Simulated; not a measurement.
## TeO₃: input, output and frames of a trajectory

Theory: DFT PBE, scalar-relativistic, plane waves, PAW. The runs took a 420 eV cutoff, a shifted (0.5, 0.5, 0.5 steps) 2×2×2 mesh and Fermi–Dirac smearing (0.02 eV). The mesh is coarse. No spin polarisation.

16 atoms, starting at 1.00 times the perfect crystal's volume (space group R-3c, the cell as given, not relaxed at this level); Langevin thermostat at 200 K (friction 0.02 fs⁻¹), fixed cell; 75 steps of 2 fs. The run is short and not equilibrated.

The run converged.

It took 98 s on 4 threads of Arm Neoverse V2, with other jobs on the host, peak memory 0.57 GiB.

Command:
```bash
dft run input.yaml --threads 4 --pin off --max-ram 5120MiB --backend cpu --events-out ev --progress --plain --runs-dir out
```

Input:
```yaml
crystal:
  lattice:
    - [-2.4539616096, 4.2503861877, 0.0]
    - [2.4539616096, 1.4167953959, 4.3538108429]
    - [4.9079232192, 2.8335907918, -4.3538108429]
  atoms:
    - { symbol: Te, position: [0.0, 0.0, 0.0] }
    - { symbol: Te, position: [0.5, 0.5, 0.5] }
    - { symbol: Te, position: [0.0, 0.0, 0.5] }
    - { symbol: Te, position: [0.5, 0.5, 0.0] }
    - { symbol: O, position: [0.142, 0.0, 0.25] }
    - { symbol: O, position: [0.642, 0.5, 0.75] }
    - { symbol: O, position: [0.679, 0.179, 0.429] }
    - { symbol: O, position: [0.179, 0.679, 0.929] }
    - { symbol: O, position: [0.179, 0.321, 0.571] }
    - { symbol: O, position: [0.679, 0.821, 0.071] }
    - { symbol: O, position: [0.858, 0.0, 0.75] }
    - { symbol: O, position: [0.358, 0.5, 0.25] }
    - { symbol: O, position: [0.321, 0.821, 0.571] }
    - { symbol: O, position: [0.821, 0.321, 0.071] }
    - { symbol: O, position: [0.821, 0.679, 0.429] }
    - { symbol: O, position: [0.321, 0.179, 0.929] }
basis:
  ecutwfc: 420
kpoints:
  mp_grid: { grid: [2, 2, 2], shift: [0.5, 0.5, 0.5] }
hamiltonian:
  xc: pbe
scf:
  occupations: { method: fermi_dirac, width: 0.02 }
  lower_state_search: "off"
  convergence: { dr2_threshold: 1.0e-07 }
output:
  forces: true
  stress: true
md:
  timestep: 2.0
  n_steps: 75
  ensemble: nvt_langevin
  temperature: 200.0
  initial_velocities: maxwell_boltzmann
  seed: 38214
  friction: 0.02
```

Output (its end):
```
...
SCF 76 converged in 8 iterations: F = -34710.919660 eV  dr2 = 3.85e-8
md step    75: t =   150.00 fs T =   206.6 K  F+E_penalty+E_count = -34710.91966004 eV  E_kin = 0.427339 eV  P_inst = 7.5424 GPa (8 SCF iters)
SCF converged after 8 iterations
Free energy (F): -34710.919660 eV
Harris-Foulkes:  -34710.919660 eV  (|F-HF|=1.48e-8)
Internal energy: -34710.919660 eV  (E = F + TS)
E sigma→0 (E₀):  -34710.919660 eV
Fermi energy:    9.816026 eV
--- Per-component energies (eV) ---
  E_band       = -1005.022261
  E_kinetic    = 2848.889828
  E_local      = -8437.429385  (includes V_loc(G=0)·N_el)
  E_nonlocal   = -656.484963
  E_hartree    = 4383.730504
  E_xc         = -1379.129847
  E_vxc        = -1544.438568  (∫ρ·V_xc dr)
  E_paw        = -20570.376384  (= ΣΔE_a)
  E_vpaw       = -1983.047026  (= ΣTr[D̂ρ^β])
  E_aug_tail   = 0.028935  (compensation charges beyond the density's cutoff)
  E_ewald      = -10900.148348
  E_smearing   = -0.000000  (= −TS)
  E_closure    = -0.000000  (closes the sum)
  Σ components = -34710.919660   (vs F -34710.919660, Δ=0.00e0)
--- Forces (eV/Å), atoms counted from 1 ---
  atom   1  Te    -0.61162504    -1.44528068     0.17835301
  atom   2  Te     0.24192022    -0.48234690     0.15200355
  atom   3  Te     0.04819058     1.14547054    -0.16866079
  atom   4  Te    -0.99761615    -0.40407381     0.50310496
  atom   5  O      0.13808078     0.41486571    -0.48460219
  atom   6  O      0.14824235     0.34094195    -0.34655253
  atom   7  O      0.33178432     0.23457748    -0.13188980
  atom   8  O      0.70030096     0.77924716    -0.20720189
  atom   9  O     -0.09769220    -0.49540941    -0.37028221
  atom  10  O     -0.23012844     0.15235665     0.51530712
  atom  11  O      0.27804946     0.24600110    -0.00427972
  atom  12  O      1.09518287    -0.17468029    -0.66907076
  atom  13  O     -0.38827006    -0.24249703     0.38610521
  atom  14  O     -0.39720383    -0.04415204    -0.13538864
  atom  15  O     -0.60643516    -0.01375220     0.08545864
  atom  16  O      0.34722196    -0.01132086     0.69760601
  max |Σ_I F_I| component: 5.26e-5 eV/Å
--- Stress (GPa, compression-positive) ---
        6.609568      -0.146751      -2.263063
       -0.146751       6.418335       0.733704
       -2.263063       0.733704       8.845489
  P = ⅓ Tr σ = 7.2911 GPa (72.911 kbar)
--- MD trajectory: 75 steps, t = 0.0 → 150.0 fs ---
  final state: T = 206.6 K   F+E_penalty+E_count = -34710.91966004 eV   E_kin = 0.427339 eV
```

Frames along the run (Å, eV/Å; dE is the potential energy from the first frame):

```xyz
16
Lattice="-2.454 4.250 0.000 2.454 1.417 4.354 4.908 2.834 -4.354" Properties=species:S:1:pos:R:3:forces:R:3 pbc="T T T" time_fs=0.00 dE_eV=0.0000 T_K=188
Te    0.000    0.000    0.000    0.000    0.000    0.000
Te    2.454    4.250    0.000    0.000    0.000    0.000
Te    2.454    1.417   -2.177    0.000    0.000    0.000
Te    0.000    2.834    2.177    0.000    0.000    0.000
O     0.879    1.312   -1.088   -0.159    0.275    0.000
O     3.332    5.562   -1.088   -0.159    0.275    0.000
O     0.879    4.355   -1.088   -0.172   -0.248   -0.016
O     5.786    4.355   -1.088   -0.172   -0.248   -0.016
O     3.151    2.834   -1.088    0.301    0.025    0.016
O     0.697    4.250    3.265    0.301    0.025    0.016
O     1.575    5.772   -3.265    0.159   -0.275    0.000
O     1.575    2.938    1.088    0.159   -0.275    0.000
O     4.029    4.146    1.088    0.172    0.248    0.016
O    -0.879    4.146    1.088    0.172    0.248    0.016
O     1.757    5.667    1.088   -0.301   -0.025   -0.016
O     4.211    4.250   -3.265   -0.301   -0.025   -0.016
16
Lattice="-2.454 4.250 0.000 2.454 1.417 4.354 4.908 2.834 -4.354" Properties=species:S:1:pos:R:3:forces:R:3 pbc="T T T" time_fs=12.00 dE_eV=0.1720 T_K=106
Te   -0.008    0.008   -0.003   -0.537   -0.346    0.354
Te    2.442    4.257    0.009    0.340    0.075   -0.192
Te    2.466    1.400   -2.169   -0.493    0.640    0.000
Te    0.000    2.829    2.173    0.158    0.452    0.320
O     0.856    1.265   -1.122    0.215    0.975   -0.077
O     3.374    5.554   -1.102   -1.224    0.008    0.746
O     0.836    4.271   -1.123    0.686    0.046    0.653
O     5.806    4.324   -1.097   -0.839    0.214   -0.394
O     3.202    2.795   -1.030   -0.198    0.088   -0.162
O     0.702    4.304    3.230    0.095   -0.867   -0.258
O     1.556    5.733   -3.276    0.424    0.132   -0.168
O     1.562    2.966    1.121    0.509   -0.380   -0.469
O     4.034    4.191    1.126   -0.048   -0.133   -0.125
O    -0.946    4.154    1.104    0.985    0.115    0.472
O     1.709    5.691    1.085   -0.061   -0.526   -0.523
O     4.166    4.297   -3.297   -0.012   -0.495   -0.175
16
Lattice="-2.454 4.250 0.000 2.454 1.417 4.354 4.908 2.834 -4.354" Properties=species:S:1:pos:R:3:forces:R:3 pbc="T T T" time_fs=24.00 dE_eV=0.1921 T_K=140
Te   -0.017    0.014    0.004    0.199   -0.312   -0.416
Te    2.439    4.268    0.006    0.478   -0.685    0.212
Te    2.470    1.388   -2.161   -0.189    0.800   -0.399
Te    0.001    2.832    2.182    0.105   -0.008    0.065
O     0.846    1.274   -1.178   -0.410    0.354    0.767
O     3.331    5.561   -1.085   -0.308    0.251   -0.078
O     0.835    4.225   -1.109    0.276    0.554    0.146
O     5.763    4.273   -1.112   -0.244    0.500   -0.054
O     3.226    2.757   -0.947   -0.431   -0.108   -0.938
O     0.736    4.293    3.223   -0.177   -0.377    0.221
O     1.574    5.743   -3.296   -0.074   -0.280    0.336
O     1.578    2.953    1.107   -0.154   -0.552   -0.046
O     4.029    4.222    1.136    0.288   -0.492    0.076
O    -0.931    4.179    1.155    0.187    0.184   -0.370
O     1.678    5.672    1.065    0.312    0.126    0.148
O     4.136    4.293   -3.332    0.144    0.044    0.330
16
Lattice="-2.454 4.250 0.000 2.454 1.417 4.354 4.908 2.834 -4.354" Properties=species:S:1:pos:R:3:forces:R:3 pbc="T T T" time_fs=34.00 dE_eV=0.3706 T_K=136
Te   -0.028    0.014    0.007    0.464    0.075   -0.735
Te    2.440    4.273    0.002    0.381   -1.866    0.874
Te    2.475    1.371   -2.160   -0.517    1.109   -0.110
Te   -0.003    2.832    2.190   -0.694    0.258   -0.304
O     0.815    1.310   -1.181   -0.066   -0.078    0.640
O     3.243    5.588   -1.052    1.220    0.764   -1.246
O     0.861    4.209   -1.092   -0.544    0.735   -0.389
O     5.705    4.265   -1.132    0.550    0.148    0.724
O     3.240    2.752   -0.930   -0.581   -0.294   -1.197
O     0.771    4.268    3.221   -0.547    0.266    0.618
O     1.597    5.752   -3.285   -0.299   -0.473    0.364
O     1.570    2.905    1.093   -0.116   -0.047   -0.132
O     4.025    4.238    1.118    0.660   -0.858    0.473
O    -0.925    4.233    1.187   -0.070   -0.262   -0.614
O     1.685    5.651    1.068    0.089    0.580    0.664
O     4.112    4.310   -3.345    0.070   -0.056    0.371
16
Lattice="-2.454 4.250 0.000 2.454 1.417 4.354 4.908 2.834 -4.354" Properties=species:S:1:pos:R:3:forces:R:3 pbc="T T T" time_fs=46.00 dE_eV=0.2858 T_K=194
Te   -0.031    0.004   -0.001    0.207    0.423   -0.187
Te    2.441    4.266    0.003    0.795   -1.484    0.748
Te    2.480    1.363   -2.171   -1.070    1.080    0.723
Te   -0.008    2.831    2.196   -1.168    0.168   -0.649
O     0.772    1.354   -1.149    0.656   -0.447   -0.020
O     3.227    5.634   -1.095    0.634   -0.226   -0.071
O     0.861    4.228   -1.085   -0.478    0.464   -0.287
O     5.674    4.260   -1.108    0.646    0.001    0.637
O     3.209    2.739   -0.985   -0.304    0.410   -0.248
O     0.779    4.221    3.280   -0.589    0.523    0.232
O     1.609    5.740   -3.237    0.043   -0.288   -0.218
O     1.517    2.850    1.069    0.825    0.674   -0.547
O     4.084    4.193    1.126   -0.609   -0.187   -0.371
O    -0.906    4.270    1.153    0.028   -0.697   -0.231
O     1.682    5.658    1.103    0.101   -0.330   -0.024
O     4.081    4.296   -3.331    0.285   -0.083    0.513
16
Lattice="-2.454 4.250 0.000 2.454 1.417 4.354 4.908 2.834 -4.354" Properties=species:S:1:pos:R:3:forces:R:3 pbc="T T T" time_fs=58.00 dE_eV=0.3135 T_K=163
Te   -0.038   -0.001   -0.007    0.227    0.504    0.367
Te    2.451    4.251    0.007    0.287   -0.658   -0.048
Te    2.480    1.363   -2.187   -0.910    0.577    1.008
Te   -0.024    2.849    2.192    0.210   -0.186   -0.986
O     0.775    1.354   -1.129    0.613   -0.453   -0.244
O     3.269    5.652   -1.149   -0.702   -0.806    1.256
O     0.835    4.289   -1.091    0.491   -0.307    0.488
O     5.704    4.274   -1.054   -0.215    0.262   -0.350
O     3.168    2.746   -1.052    0.186    1.043    0.552
O     0.762    4.194    3.348   -0.365    0.190   -0.503
O     1.632    5.674   -3.231   -0.140    0.327   -0.417
O     1.525    2.853    1.030    0.315    0.485    0.042
O     4.088    4.132    1.141   -1.143    0.827   -1.163
O    -0.895    4.260    1.085    0.413   -0.631    0.491
O     1.674    5.642    1.150    0.180   -0.987   -0.850
O     4.078    4.274   -3.279    0.552   -0.187    0.358
16
Lattice="-2.454 4.250 0.000 2.454 1.417 4.354 4.908 2.834 -4.354" Properties=species:S:1:pos:R:3:forces:R:3 pbc="T T T" time_fs=70.00 dE_eV=0.2033 T_K=221
Te   -0.052    0.006   -0.015    0.476    0.893    0.254
Te    2.456    4.241    0.014   -0.220   -0.169   -0.772
Te    2.483    1.372   -2.199   -0.645    0.156    0.368
Te   -0.034    2.874    2.175    0.012   -0.494   -0.479
O     0.819    1.338   -1.147   -0.061   -0.283    0.104
O     3.289    5.567   -1.109   -0.406    0.318    0.377
O     0.849    4.311   -1.067    0.015    0.010   -0.197
O     5.715    4.305   -1.058   -0.259    0.279   -0.580
O     3.150    2.783   -1.085    0.287    0.345    0.288
O     0.741    4.207    3.335   -0.183    0.007   -0.473
O     1.648    5.653   -3.299   -0.913    0.294    0.395
O     1.498    2.927    0.998   -0.088   -0.784    0.704
O     4.034    4.155    1.082    0.363   -0.178    0.181
O    -0.908    4.241    1.065    0.378   -0.347    0.595
O     1.664    5.583    1.169    0.457    0.263   -0.394
O     4.067    4.250   -3.211    0.786   -0.308   -0.372
16
Lattice="-2.454 4.250 0.000 2.454 1.417 4.354 4.908 2.834 -4.354" Properties=species:S:1:pos:R:3:forces:R:3 pbc="T T T" time_fs=80.00 dE_eV=0.2744 T_K=195
Te   -0.054    0.022   -0.027   -0.161    0.351    0.382
Te    2.459    4.235    0.019   -0.826   -0.897   -0.861
Te    2.475    1.378   -2.205   -0.389   -0.115    0.504
Te   -0.043    2.896    2.159   -0.571   -1.140    0.352
O     0.827    1.295   -1.150    0.031    0.383   -0.145
O     3.281    5.508   -1.055    0.605    1.550   -1.197
O     0.843    4.308   -1.045   -0.240    0.271   -0.614
O     5.708    4.342   -1.094    0.184    0.040   -0.165
O     3.153    2.807   -1.105    0.100   -0.172    0.194
O     0.712    4.224    3.318   -0.070   -0.021   -0.267
O     1.590    5.665   -3.342   -0.284    0.334    0.354
O     1.470    2.946    1.009    0.407   -0.961    0.407
O     4.032    4.167    1.055    0.807   -0.690    0.850
O    -0.901    4.215    1.057   -0.082   -0.062    0.365
O     1.692    5.555    1.152    0.080    1.071    0.268
O     4.102    4.220   -3.195    0.410    0.056   -0.425
16
Lattice="-2.454 4.250 0.000 2.454 1.417 4.354 4.908 2.834 -4.354" Properties=species:S:1:pos:R:3:forces:R:3 pbc="T T T" time_fs=92.00 dE_eV=0.2533 T_K=196
Te   -0.057    0.031   -0.041   -0.582    0.071    0.100
Te    2.456    4.218    0.013    0.050   -0.341   -0.899
Te    2.457    1.376   -2.205    0.012    0.148    0.640
Te   -0.058    2.914    2.148   -0.481   -1.619    0.306
O     0.839    1.331   -1.176   -0.485   -0.034    0.487
O     3.283    5.548   -1.094   -0.082    0.518   -0.356
O     0.808    4.339   -1.057    0.647   -0.345    0.373
O     5.727    4.375   -1.145    0.075   -0.053    0.157
O     3.186    2.836   -1.168   -0.126    0.262    0.881
O     0.667    4.269    3.290    0.352   -0.388   -0.313
O     1.505    5.670   -3.353    1.054    0.600   -0.477
O     1.478    2.916    1.041    0.836   -0.271   -0.294
O     4.079    4.148    1.094   -0.879    0.182   -0.690
O    -0.938    4.208    1.068    0.222   -0.052    0.141
O     1.727    5.559    1.166   -0.280    0.230   -0.366
O     4.167    4.196   -3.250   -0.333    1.094    0.310
16
Lattice="-2.454 4.250 0.000 2.454 1.417 4.354 4.908 2.834 -4.354" Properties=species:S:1:pos:R:3:forces:R:3 pbc="T T T" time_fs=104.00 dE_eV=0.1930 T_K=208
Te   -0.068    0.043   -0.048    0.162   -0.082   -0.042
Te    2.464    4.204   -0.002   -0.158    0.375   -0.728
Te    2.446    1.374   -2.204   -0.267    0.690    0.822
Te   -0.068    2.904    2.142    0.383   -0.999   -0.372
O     0.817    1.380   -1.157    0.133   -0.250    0.262
O     3.244    5.627   -1.170   -0.378   -0.711    0.733
O     0.821    4.356   -1.057    0.407   -0.517    0.331
O     5.761    4.392   -1.191   -0.351   -0.263    0.459
O     3.223    2.850   -1.172   -0.383    0.061    0.389
O     0.655    4.290    3.228    0.392    0.170    0.288
O     1.484    5.734   -3.352    1.063    0.171   -0.593
O     1.563    2.859    1.064    0.000    0.536   -0.267
O     4.051    4.139    1.079   -0.258    0.462   -0.425
O    -0.961    4.206    1.094    0.118    0.185   -0.505
O     1.729    5.597    1.140   -0.210   -0.321   -0.592
O     4.183    4.270   -3.312   -0.654    0.496    0.238
16
Lattice="-2.454 4.250 0.000 2.454 1.417 4.354 4.908 2.834 -4.354" Properties=species:S:1:pos:R:3:forces:R:3 pbc="T T T" time_fs=116.00 dE_eV=0.3219 T_K=158
Te   -0.077    0.055   -0.058    0.771    0.628   -0.092
Te    2.470    4.208   -0.013   -0.265   -0.050   -0.255
Te    2.445    1.380   -2.199   -0.009    0.065    0.124
Te   -0.072    2.888    2.142    0.427    0.392   -0.878
O     0.830    1.390   -1.132    0.362   -0.038   -0.188
O     3.197    5.643   -1.170    0.465   -0.697    0.249
O     0.865    4.351   -1.013   -1.065   -0.075   -1.150
O     5.753    4.399   -1.198   -0.475   -0.344    0.424
O     3.229    2.837   -1.147   -0.244   -0.182   -0.378
O     0.655    4.321    3.209    0.242   -0.249   -0.144
O     1.510    5.796   -3.411   -0.448   -0.919    0.878
O     1.638    2.814    1.056   -0.906    0.942    0.197
O     4.034    4.141    1.032    0.835    0.255    0.525
O    -0.968    4.240    1.076    0.406   -0.203   -0.008
O     1.688    5.589    1.088    0.458    0.769    0.500
O     4.156    4.367   -3.396   -0.554   -0.294    0.195
16
Lattice="-2.454 4.250 0.000 2.454 1.417 4.354 4.908 2.834 -4.354" Properties=species:S:1:pos:R:3:forces:R:3 pbc="T T T" time_fs=126.00 dE_eV=0.3698 T_K=157
Te   -0.070    0.067   -0.061    0.581    0.363    0.147
Te    2.468    4.216   -0.022   -0.288    0.107    0.030
Te    2.453    1.381   -2.186    0.184   -0.161   -0.963
Te   -0.076    2.872    2.139    0.723    1.549   -0.680
O     0.888    1.376   -1.132   -0.869    0.050    0.412
O     3.190    5.640   -1.170    0.538   -0.593    0.037
O     0.832    4.344   -1.011   -0.340   -0.315   -0.870
O     5.714    4.377   -1.194    0.092   -0.200    0.574
O     3.222    2.795   -1.142   -0.104    0.684   -0.110
O     0.669    4.351    3.199    0.010   -0.699   -0.413
O     1.508    5.784   -3.419   -0.099   -0.479    0.659
O     1.661    2.838    1.045   -1.307    0.521    0.672
O     4.048    4.130    1.015    0.549    0.439    0.436
O    -0.939    4.268    1.073    0.009   -0.301    0.033
O     1.676    5.634    1.067    0.695    0.169    0.260
O     4.133    4.432   -3.435   -0.375   -1.135   -0.224
16
Lattice="-2.454 4.250 0.000 2.454 1.417 4.354 4.908 2.834 -4.354" Properties=species:S:1:pos:R:3:forces:R:3 pbc="T T T" time_fs=138.00 dE_eV=0.3194 T_K=190
Te   -0.059    0.088   -0.070   -0.244   -1.261    0.636
Te    2.456    4.233   -0.018   -0.063    0.082   -0.065
Te    2.472    1.379   -2.179   -0.692    0.523   -1.239
Te   -0.070    2.868    2.134    0.621    0.774   -0.200
O     0.894    1.361   -1.113   -0.680    0.445    0.027
O     3.225    5.612   -1.173   -0.077   -0.355    0.125
O     0.778    4.313   -1.066    1.053   -0.729    0.370
O     5.645    4.319   -1.158    0.668    0.392    0.259
O     3.221    2.783   -1.128   -0.270    1.029    0.226
O     0.668    4.364    3.161   -0.069   -0.471    0.023
O     1.487    5.738   -3.374    1.274    0.523   -0.540
O     1.611    2.896    1.073   -0.615    0.042    0.424
O     4.075    4.149    1.019   -0.261    0.231    0.313
O    -0.903    4.251    1.084   -0.715    0.065   -0.467
O     1.692    5.688    1.037    0.246   -0.448   -0.050
O     4.116    4.433   -3.473   -0.177   -0.842    0.158
16
Lattice="-2.454 4.250 0.000 2.454 1.417 4.354 4.908 2.834 -4.354" Properties=species:S:1:pos:R:3:forces:R:3 pbc="T T T" time_fs=150.00 dE_eV=0.2286 T_K=207
Te   -0.052    0.083   -0.065   -0.612   -1.445    0.178
Te    2.453    4.246   -0.020    0.242   -0.482    0.152
Te    2.474    1.376   -2.195    0.048    1.145   -0.169
Te   -0.054    2.876    2.123   -0.998   -0.404    0.503
O     0.860    1.374   -1.116    0.138    0.415   -0.485
O     3.255    5.587   -1.125    0.148    0.341   -0.347
O     0.804    4.277   -1.066    0.332    0.235   -0.132
O     5.628    4.281   -1.127    0.700    0.779   -0.207
O     3.188    2.844   -1.104   -0.098   -0.495   -0.370
O     0.687    4.345    3.131   -0.230    0.152    0.515
O     1.578    5.748   -3.323    0.278    0.246   -0.004
O     1.528    2.951    1.108    1.095   -0.175   -0.669
O     4.086    4.168    1.032   -0.388   -0.242    0.386
O    -0.909    4.249    1.052   -0.397   -0.044   -0.135
O     1.768    5.678    1.035   -0.606   -0.014    0.085
O     4.060    4.379   -3.462    0.347   -0.011    0.698
```